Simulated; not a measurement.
**Structure relaxation of Ti₃Sb**

Computed with DFT PBE, scalar-relativistic, plane waves, PAW.

The start is a database structure of Ti₃Sb, space group Pm-3n (No. 223).

Input of the last, converged step (default PAW datasets):

```yaml
crystal:
  lattice:
    - [5.2183, 0.0, 0.0]
    - [0.0, 5.2183, 0.0]
    - [0.0, 0.0, 5.2183]
  atoms:
    - { symbol: Ti, position: [0.0, 0.5, 0.25] }
    - { symbol: Ti, position: [0.0, 0.5, 0.75] }
    - { symbol: Ti, position: [0.25, 0.0, 0.5] }
    - { symbol: Ti, position: [0.75, 0.0, 0.5] }
    - { symbol: Ti, position: [0.5, 0.75, 0.0] }
    - { symbol: Ti, position: [0.5, 0.25, 0.0] }
    - { symbol: Sb, position: [0.0, 0.0, 0.0] }
    - { symbol: Sb, position: [0.5, 0.5, 0.5] }
basis:
  ecutwfc: 420
kpoints:
  mp_grid: { grid: [8, 8, 8] }
hamiltonian:
  xc: pbe
scf:
  occupations: { method: gaussian, width: 0.1 }
output:
  forces: true
  stress: true
  eigenvalues: true
relax:
  adjacent_minimum: "off"
  f_tol: 0.01
  max_steps: 80
  cell: { stress_tol: 0.05 }
```

Launched as:

```bash
dft run input.yaml --threads 1 --pin off --max-ram 2560MiB --backend cpu --events-out ev --progress --plain --runs-dir out
```

The run took 89 s on 1 thread of Intel(R) Xeon(R) Platinum 8375C CPU @ 2.90GHz (Ice Lake) (shared host), peak memory 0.61 GiB.

End of the output:

```
SCF converged after 9 iterations
Free energy (F): -27970.058676 eV
Harris-Foulkes:  -27970.058676 eV  (|F-HF|=3.64e-12)
Internal energy: -27969.984314 eV  (E = F + TS)
E sigma→0 (E₀):  -27970.021495 eV
Entropy (-TS):   -0.074362 eV (-9.295 meV/atom)
Fermi energy:    14.496612 eV
--- Per-component energies (eV) ---
  E_band       = -1063.933843
  E_kinetic    = 2060.754563
  E_local      = -7268.824906  (includes V_loc(G=0)·N_el)
  E_nonlocal   = 783.656302
  E_hartree    = 3161.190238
  E_xc         = -866.102366
  E_vxc        = -930.659019  (∫ρ·V_xc dr)
  E_paw        = -15446.497007  (= ΣΔE_a)
  E_vpaw       = -2031.241950  (= ΣTr[D̂ρ^β])
  E_aug_tail   = 0.000688  (compensation charges beyond the density's cutoff)
  E_ewald      = -10394.161827
  E_smearing   = -0.074362  (= −TS)
  E_closure    =  0.000000  (closes the sum)
  Σ components = -27970.058676   (vs F -27970.058676, Δ=0.00e0)
--- Forces (eV/Å), atoms counted from 1 ---
  atom   1  Ti     0.00000000     0.00000000     0.00000000
  atom   2  Ti     0.00000000     0.00000000     0.00000000
  atom   3  Ti     0.00000000     0.00000000     0.00000000
  atom   4  Ti     0.00000000     0.00000000     0.00000000
  atom   5  Ti     0.00000000     0.00000000     0.00000000
  atom   6  Ti     0.00000000     0.00000000     0.00000000
  atom   7  Sb     0.00000000     0.00000000     0.00000000
  atom   8  Sb     0.00000000     0.00000000     0.00000000
  max |Σ_I F_I| component: 1.73e-17 eV/Å
--- Stress (GPa, compression-positive) ---
       -0.000139       0.000000       0.000000
        0.000000      -0.000139       0.000000
        0.000000       0.000000      -0.000139
  P = ⅓ Tr σ = -0.0001 GPa (-0.001 kbar)
--- Relaxed structure (3 steps of the walk, 2 accepted, 1 SCFs on fresh bases) ---
  F+E_penalty+E_count = -27970.05867630 eV   max|allowed force component| = 1.865e-17 eV/Å   (the final SCF, on the basis selected at the relaxed cell)
  cell:  # Å, volume = 142.1727 Å³
    - [5.219217, 0.000000, 0.0]
    - [0.000000, 5.219217, 0.0]
    - [0.0, 0.0, 5.219217]
  atoms:
    - { symbol: Ti, position: [0.000000, 0.5, 0.25] }
    - { symbol: Ti, position: [0.000000, 0.5, 0.75] }
    - { symbol: Ti, position: [0.25, 0.000000, 0.5] }
    - { symbol: Ti, position: [0.75, 0.000000, 0.5] }
    - { symbol: Ti, position: [0.5, 0.75, 0.000000] }
    - { symbol: Ti, position: [0.5, 0.25, 0.000000] }
    - { symbol: Sb, position: [0.000000, 0.000000, 0.000000] }
    - { symbol: Sb, position: [0.5, 0.5, 0.5] }
```

Total energies depend on the potentials used, so only differences within one code and one set of settings carry meaning.

The result has space group Pm-3n (No. 223). Ti has 2 Ti at 2.61 Å, 4 Sb at 2.92 Å and 8 Ti at 3.20 Å; Sb is coordinated by 12 Ti at 2.92 Å.

Against the elements it lies at -0.38 eV/atom. The zero of energy is the elements' standard structures at the same level; no fitted shifts are applied.

The k mesh leaves about 4 meV/atom of noise in metals. Spin–orbit coupling is left out.

Symmetry constrained the relaxation, so the result can be a saddle point.